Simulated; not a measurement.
Wanted: the native input for a run.

```yaml
Task: relaxation of cell and atoms
Functional: r2SCAN
Potentials_or_basis: built-in PAW
Cutoff: "500 eV (not typed: the program's choice for these potentials)"
k_mesh: 7 × 7 × 7
Occupations: fermi-dirac, width 0.05 eV
Spin: no spin polarisation
```

The system is Ta2O5.

```
CELL_PARAMETERS angstrom
-2.65173 2.65173 4.79352
2.65173 -2.65173 4.79352
2.65173 2.65173 -4.79352
ATOMIC_POSITIONS crystal
Ta 0.80191 0.80191 0.00000
Ta 0.19809 0.19809 0.00000
O 0.50000 0.50000 0.50000
O 0.00000 0.00000 0.50000
O 0.00000 0.50000 0.00000
O 0.50000 0.00000 0.00000
O 0.00000 0.00000 0.00000
```

The cell comes from a database or a generator and needn't be the stable form of this composition.

The input as run:

input.yaml

```yaml
crystal:
  lattice:
    - [-2.651726, 2.651726, 4.793525]
    - [2.651726, -2.651726, 4.793525]
    - [2.651726, 2.651726, -4.793525]
  atoms:
    - { symbol: Ta, position: [0.801911, 0.801911, 0.0] }
    - { symbol: Ta, position: [0.198089, 0.198089, 0.0] }
    - { symbol: O, position: [0.5, 0.5, 0.5] }
    - { symbol: O, position: [0.0, 0.0, 0.5] }
    - { symbol: O, position: [0.0, 0.5, 0.0] }
    - { symbol: O, position: [0.5, 0.0, 0.0] }
    - { symbol: O, position: [0.0, 0.0, 0.0] }
hamiltonian:
  xc: r2scan
  pseudopotentials: { kind: paw }
kpoints:
  mp_grid: { grid: [7, 7, 7] }
scf:
  occupations: { method: fermi_dirac, width: 0.05 }
output:
  forces: true
  stress: true
  eigenvalues: true
  write_density: true
  write_potential: true
  elf: true
  volumetric_format: npy
relax:
  f_tol: 0.01
  max_steps: 40
  cell: { stress_tol: 0.05 }
```

Potentials or basis: built-in PAW.

Run with:

```console
$ dft run input.yaml --threads 4 --pin off --max-ram 11264MiB --backend cpu --events-out ev --progress --plain --runs-dir out
```

Results of the run:

```json
{"Relaxed volume": "18.78 Å³/atom", "Relaxed cell": "a = 6.048 Å, b = 6.048 Å, c = 6.048 Å, α = 128.58°, β = 128.58°, γ = 75.69°", "Space group after relaxing (to 0.05 Å)": "I4/mmm (No. 139)", "Energy gained by relaxing": "7.1 meV/atom", "Ionic steps": "5", "Pressure after relaxing": "0.0 GPa", "Largest force after relaxing": "0.005 eV/Å", "Band gap on the k mesh": "2.15 eV, direct"}
```

Caveat: odd divisions of the mesh miss points on the zone boundary, where band edges often lie, so the gap on the mesh can be too wide; the plane-wave basis is chosen anew once the cell has moved, so the energies of steps on either side of that aren't comparable; spin-orbit coupling is left out, which moves the levels of the heavy elements; the PAW data sets come from PBE, with cores solved anew for the run's functional, which leaves a small shift of forces and pressure.

Run time: 29 s on 4 threads of Arm Neoverse V2, on a shared host, peak memory 0.94 GiB.
